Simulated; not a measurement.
Theory: DFT PBE, scalar-relativistic, plane waves, PAW, and for the lanthanide a 4f-in-core norm-conserving potential. Settings: cutoff 690 eV, Γ-centred meshes spaced at most about 0.3 Å⁻¹, and about 0.25 Å⁻¹ or finer for metals (2π included), Gaussian smearing. No spin polarisation.

All energies are static (0 K, no zero-point motion).

Two forms of HoTe₃ were relaxed alike.

A.

```cif
data_structure
_symmetry_space_group_name_H-M 'Pm-3m'
_symmetry_Int_Tables_number 221
_cell_length_a 4.8576
_cell_length_b 4.8576
_cell_length_c 4.8576
_cell_angle_alpha 90.000
_cell_angle_beta 90.000
_cell_angle_gamma 90.000
_cell_volume 114.62
loop_
_atom_site_label
_atom_site_type_symbol
_atom_site_symmetry_multiplicity
_atom_site_Wyckoff_symbol
_atom_site_fract_x
_atom_site_fract_y
_atom_site_fract_z
_atom_site_occupancy
Ho1 Ho 1 a 0.00000 0.00000 0.00000 1
Te1 Te 3 c 0.50000 0.50000 0.00000 1
```

B.

```cif
data_structure
_symmetry_space_group_name_H-M 'Im-3m'
_symmetry_Int_Tables_number 229
_cell_length_a 6.3745
_cell_length_b 6.3745
_cell_length_c 6.3745
_cell_angle_alpha 90.000
_cell_angle_beta 90.000
_cell_angle_gamma 90.000
_cell_volume 259.03
loop_
_atom_site_label
_atom_site_type_symbol
_atom_site_symmetry_multiplicity
_atom_site_Wyckoff_symbol
_atom_site_fract_x
_atom_site_fract_y
_atom_site_fract_z
_atom_site_occupancy
Ho1 Ho 2 a 0.00000 0.00000 0.00000 1
Te1 Te 6 b 0.50000 0.00000 0.00000 1
```

Problem. Which is lower in energy, and by how much?

Solution. B is lower, by 195 meV/atom. A has the Cu3Au (L1_2) type, space group Pm-3m (No. 221), 28.7 Å³/atom and no gap on its mesh; B has space group Im-3m (No. 229), 32.4 Å³/atom and no gap. Counting Te atoms around Ho (those within 1.25 times the shortest such distance or 1.15 times the sum of covalent radii, 1.27 where that leaves under three), A has Ho 12 and B has Ho 6. The lower one is the more open, so pressure narrows the difference. In A, around Ho lie 12 Te at 3.43 Å; Te is surrounded by 4 Ho at 3.43 Å and 8 Te at 3.43 Å. In B, Ho is surrounded by 6 Te at 3.19 Å; Te has 2 Ho at 3.19 Å and 4 Te at 3.19 Å. Both come from invented guesses. The lowest form computed isn't among them: it has space group Cmcm (No. 63), 31.3 Å³/atom, is reached from a measured cell (COD) and lies 0.37 eV/atom below the best shown.

These runs have no spin–orbit coupling, which can matter for Te. In Pm-3m, Im-3m an odd number of valence electrons (the lanthanide is held trivalent, its 4f shell in the core) allows no gap without spin; another valence of the lanthanide, a larger cell or a magnetic state could open one. Cells relaxed within their symmetry can be saddle points. Some types were kept out of the candidates beforehand, so the set may lack a known form.

The lanthanide is trivalent by construction, without f bands, f moments or other valences.
